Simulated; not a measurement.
Set up this calculation, as the native input.

* Task: single point
* Functional: PBE
* Potentials or basis: built-in PAW
* Cutoff: 420 eV (not typed: the program's choice for these potentials)
* k mesh: 8 × 8 × 4
* Occupations: fermi-dirac, width 0.05 eV
* Spin: no spin polarisation

AlP:

```
P Al
1.0
     3.86348    0.00000    0.00000
    -1.93174    3.34587    0.00000
     0.00000    0.00000    6.34144
P Al
2 2
Direct
  0.66667 0.33333 0.87493
  0.33333 0.66667 0.37493
  0.66667 0.33333 0.50007
  0.33333 0.66667 0.00007
```

Measurements of this composition are mostly on another form, of space group No. 216.

The input as run:

input.yaml

```yaml
crystal:
  lattice:
    - [3.8634827889, 0.0, 0.0]
    - [-1.9317413945, 3.3458742423, 0.0]
    - [0.0, 0.0, 6.34144315]
  atoms:
    - { symbol: P, position: [0.6666666667, 0.3333333333, 0.874931] }
    - { symbol: P, position: [0.3333333333, 0.6666666667, 0.374931] }
    - { symbol: Al, position: [0.6666666667, 0.3333333333, 0.500069] }
    - { symbol: Al, position: [0.3333333333, 0.6666666667, 6.9e-05] }
hamiltonian:
  xc: pbe
  pseudopotentials: { kind: paw }
kpoints:
  mp_grid: { grid: [8, 8, 4] }
scf:
  occupations: { method: fermi_dirac, width: 0.05 }
output:
  forces: true
  stress: true
  eigenvalues: true
```

Potentials or basis: built-in PAW.

Launch:

```sh
$ dft run input.yaml --threads 2 --pin off --max-ram 5120MiB --backend cpu --events-out ev --progress --plain --runs-dir out
```

It gave:

* Pressure: 1.6 GPa
* Band gap on the k mesh: 1.95 eV, indirect (least direct gap 2.41 eV)

It took 2.8 s on 2 threads of Intel(R) Xeon(R) Processor @ 2.70GHz, on a shared host, peak memory 0.37 GiB.
